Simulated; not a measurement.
Input of a run:

File input.yaml:

```yaml
crystal:
  lattice:
    - [4.82861247, 0.0, 0.0]
    - [0.0, 4.82861247, 0.0]
    - [0.0, 0.0, 4.82861247]
  atoms:
    - { symbol: Mg, position: [0.0, 0.0, 0.0] }
    - { symbol: Mg, position: [0.5, 0.0, 0.5] }
    - { symbol: Mg, position: [0.5, 0.5, 0.0] }
    - { symbol: Mg, position: [0.0, 0.5, 0.5] }
    - { symbol: O, position: [0.58942444, 0.91057556, 0.08942444] }
    - { symbol: O, position: [0.91057556, 0.08942444, 0.58942444] }
    - { symbol: O, position: [0.08942444, 0.58942444, 0.91057556] }
    - { symbol: O, position: [0.41057556, 0.41057556, 0.41057556] }
    - { symbol: O, position: [0.58942444, 0.58942444, 0.58942444] }
    - { symbol: O, position: [0.91057556, 0.41057556, 0.08942444] }
    - { symbol: O, position: [0.08942444, 0.91057556, 0.41057556] }
    - { symbol: O, position: [0.41057556, 0.08942444, 0.91057556] }
hamiltonian:
  xc: rpbe
  pseudopotentials: { kind: paw }
kpoints:
  mp_grid: { grid: [6, 6, 6] }
  band_path:
    path:
      - [[0.0, 0.0, 0.0], [0.0, 0.5, 0.0], [0.5, 0.5, 0.0], [0.0, 0.0, 0.0], [0.5, 0.5, 0.5], [0.0, 0.5, 0.0]]
      - [[0.5, 0.5, 0.0], [0.5, 0.5, 0.5]]
    npoints: 10
scf:
  occupations: { method: fermi_dirac, width: 0.05 }
  n_extra_bands: 30
output:
  forces: true
  stress: true
  eigenvalues: true
  fatbands: true
```

Potentials or basis: built-in PAW.

Launch:

```console
$ dft run input.yaml --threads 2 --pin off --max-ram 5120MiB --backend cpu --events-out ev --progress --plain --runs-dir out
```

(1) Predict the band gap on the k mesh.

(2) What does it give for the band gap along the path?

Answers

(1) 4.08 eV, indirect (least direct gap 4.20 eV).

(2) 4.07 eV, indirect (least direct gap 4.18 eV).

Timing: the RPBE band structure behind this (12 atoms in its input) took 19 s (wall time) on 2 threads of Arm Neoverse V1, with a peak memory of 0.5 GiB. The host was shared, and the program was a development build.
